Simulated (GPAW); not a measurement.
Wanted: an ASE script for a GPAW 26.7.0 run.

* Task: single point
* Functional: PBEsol
* Potentials or basis: PAW data sets generated in the run's folder for this functional
* Cutoff: 600 eV
* Basis: pw
* k mesh: 9 × 9 × 9
* Occupations: fermi-dirac, width 0.05 eV
* Spin: no spin polarisation
* Maxiter: 150

The system is SiRu.

```
CELL_PARAMETERS angstrom
2.91612 0.00000 0.00000
0.00000 2.91612 0.00000
0.00000 0.00000 2.91612
ATOMIC_POSITIONS crystal
Ru 0.00000 0.00000 0.00000
Si 0.50000 0.50000 0.50000
```

The cell comes from a database or a generator and needn't be the stable form of this composition.

These files were run (other wordings do the same):

run.py

```python
from ase import Atoms
from ase.dft.bandgap import bandgap
from ase.io import write
from ase.units import Bohr, GPa
from gpaw import GPAW, PW, setup_paths
from gpaw.elf import elf_from_dft_calculation

setup_paths.insert(0, '.')

atoms = Atoms(['Ru', 'Si'],
              cell=[[2.91612407, 0.0, 0.0],
                    [0.0, 2.91612407, 0.0],
                    [0.0, 0.0, 2.91612407]],
              scaled_positions=[[0.0, 0.0, 0.0],
                                [0.5, 0.5, 0.5]],
              pbc=True)

calc = GPAW(mode=PW(600),
            xc='PBEsol',
            kpts={'size': (9, 9, 9), 'gamma': True},
            occupations={'name': 'fermi-dirac', 'width': 0.05},
            nbands=20,
            convergence={'density': 1e-05, 'energy': 1e-05},
            maxiter=150,
            txt='gpaw.txt')
atoms.calc = calc
energy = atoms.get_potential_energy()
forces = atoms.get_forces()
stress = atoms.get_stress()
calc.write('gs.gpw')
write('result.traj', atoms)
print(f'Energy: {energy:.6f} eV')
print('Forces (eV/A):')
print(forces.round(4))
print('Stress (GPa):', (stress / GPa).round(3))
print('Fermi level:', round(calc.get_fermi_level(), 4), 'eV')
print(f'Gap: {bandgap(calc)[0]:.4f} eV, direct: {bandgap(calc, direct=True)[0]:.4f} eV')

# fields on the real-space grid
write('density.cube', atoms, data=calc.get_pseudo_density() * Bohr**3)
write('potential.cube', atoms, data=calc.get_electrostatic_potential())
write('elf.cube', atoms, data=elf_from_dft_calculation(calc).data)
```

Potentials or basis: PAW data sets generated in the run's folder for this functional, pw.

The run is started by

```sh
$ gpaw-setup -f PBEsol Ru Si
$ OMP_NUM_THREADS=1 python run.py
```

Results of the run:

```
Pressure               : -0.2 GPa
Band gap on the k mesh : none (metal or under the smearing width)
```

Wall time 32 s on 1 thread of Intel(R) Xeon(R) Processor @ 2.50GHz (Skylake/Cascade Lake) (shared host), peak memory 0.15 GiB.
